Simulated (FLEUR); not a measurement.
Crystal: TiAu.

```
Au Ti
1.0
     2.98648    0.00000    0.00000
    -1.49324    2.58636    0.00000
     0.00000    0.00000    4.55402
Au Ti
1 1
Direct
  0.33333 0.66667 0.50000
  0.00000 0.00000 0.00000
```

Measurements of this composition are mostly on another form, of space group No. 51.

Base run:

- Program: FLEUR MaX-R8.1 (later development tree)
- Functional: LDA
- Potentials or basis: all-electron
- Basis: FLAPW
- Kmax: 4.1 1/bohr
- k mesh: 8 × 8 × 5
- Occupations: fermi-dirac, width 0.05 eV
- Spin: collinear spin, ferromagnetic start
- Starting moments: [0.0, 1.001] μB
- Hubbard terms: Ti d U = 0.0 eV

Its results: band gap on the k mesh none (metal or under the smearing width); net moment 0.49 μB per cell; site moments Au +0.02; Ti +0.35 μB.

Problem. The run is repeated on the same cell with these changes: hubbard terms from Ti d U = 0.0 eV to Ti d U = 1 eV. What comes out?

Solution. Band gap on the k mesh none (metal or under the smearing width); net moment 0.67 μB per cell; site moments Au +0.02; Ti +0.49 μB.

Caveats: the U is typed as a test and isn't derived for this compound.

Cost: of two timed runs behind this (inputs of 2 atoms), the shorter took 93 s of wall time and the longer 1.7 min, on one thread of Arm Neoverse V2. Launch command: `inpgen -f crystal.txt -profile fastHighL; fleur_MPI; fleur_MPI (dos)`. The hosts were shared with other jobs, which can slow a run.
